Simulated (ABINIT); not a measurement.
Runs of ABINIT 10.8.3 (patched build) on CsAu. It takes space group Pm-3m (No. 221, cubic). Conventional cell: a = 4.258 Å, b = 4.258 Å, c = 4.258 Å, α = 90.00°, β = 90.00°, γ = 90.00°. Au (site symmetry m-3m) is surrounded by 8 Cs at 3.69 Å. Cs (site symmetry m-3m) is surrounded by 8 Au at 3.69 Å. 

```tsv
task	level	potentials or basis	cell	cutoff (eV)	fine-grid cutoff	gap on the mesh (eV)	pressure (GPa)
band structure	LDA	JTH PAW LDA v2.0	as given	707	1306.15 eV	0.87	-2.2
single point	PBEsol	PseudoDojo NC SR PBEsol v0.4.1 standard	as given	1034	-	0.90	-0.9
single point	PBEsol	PseudoDojo NC SR PBEsol v0.4.1 standard	atoms moved at random, drawn with an rms of 0.05 Å	1034	-	0.92	-0.9
band structure	r2SCAN	JTH PAW PBE v2.0	as given	653	1251.72 eV	1.28	(a)
band structure	PBEsol	PseudoDojo NC SR PBEsol v0.4.1 standard	as given	1034	-	0.90	-0.9
```

Alike in all rows: no spin polarisation; k mesh 6 × 6 × 6; smearing fermi-dirac 0.05 eV.

Problem. Fill in the values left out.

Solution. (a) 0.1.

Caveats: spin-orbit coupling is left out, which moves the levels of the heavy elements; the PAW data sets were made with another functional, which shifts forces and pressure a little (some runs).

A k mesh can miss the band edges, and the runs leave out spin-orbit coupling on Au, Cs.

The runs don't all hold the same shells in valence.

Wall-clock times with 2 atoms in the input: LDA band structure, 69 s; PBEsol single point (2 runs), 62 s to 4.3 min each; PBEsol band structure, 2.8 min; r2SCAN band structure, 3.2 min. They ran on 4 MPI ranks of AMD EPYC 7571. Launch command: `mpirun --bind-to none -np 4 abinit run.abi > log 2>&1`. This isn't a like-for-like benchmark. The hosts were shared, so the times are rough.
